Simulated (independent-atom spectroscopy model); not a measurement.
Simulated survey. Each area is atoms × Dirac-Hartree-Slater cross section × dipole angular factor (unpolarised light) × TPP-2M mean free path, with flat transmission and tabulated elemental binding energies, so there are no chemical shifts. The TPP-2M gap parameter is set to 0, which shortens the paths if the solid is an insulator. Listed are full shells bound by more than 14 eV, with kinetic energy above 150 eV and area above 1 % of the strongest (a doublet is listed only if both partners pass the cuts on binding and kinetic energy, and then whole if its stronger partner passes 1 %); Auger lines and the 2s levels of N, O and F are left out, and shallow levels are bands in real solids. Conditions: photon energy 1486.7 eV, 90° between source and analyser; density 7.208 g/cm³.

Question: Every element of the compound shows at least one peak. Which elements are present, and in what ratio?

```csv
binding energy (eV),relative intensity
21.3,5.5
37.4,2.0
41.7,11.7
129.0,59.3
141.2,18.1
146.2,9.4
204.7,9.3
247.4,23.1
265.6,10.7
347.2,9.2
1083.4,100.0
1110.9,65.0
```

In this model the signal per atom, relative to the largest, is 1.00 for the peak at 1083.4, 0.181 for the peak at 141.2.

Answer: SmAs. Assignments: 21.3 Sm 5p, 37.4 Sm 5s, 41.7 As 3d, 129.0 Sm 4d, 141.2 As 3p3/2, 146.2 As 3p1/2, 204.7 As 3s, 247.4 Sm 4p3/2, 265.6 Sm 4p1/2, 347.2 Sm 4s, 1083.4 Sm 3d5/2, 1110.9 Sm 3d3/2. Intensity over signal per atom gives Sm 100.0/1.00 ≈ 100, As 18.1/0.181 ≈ 100, in the ratio 1 : 1.
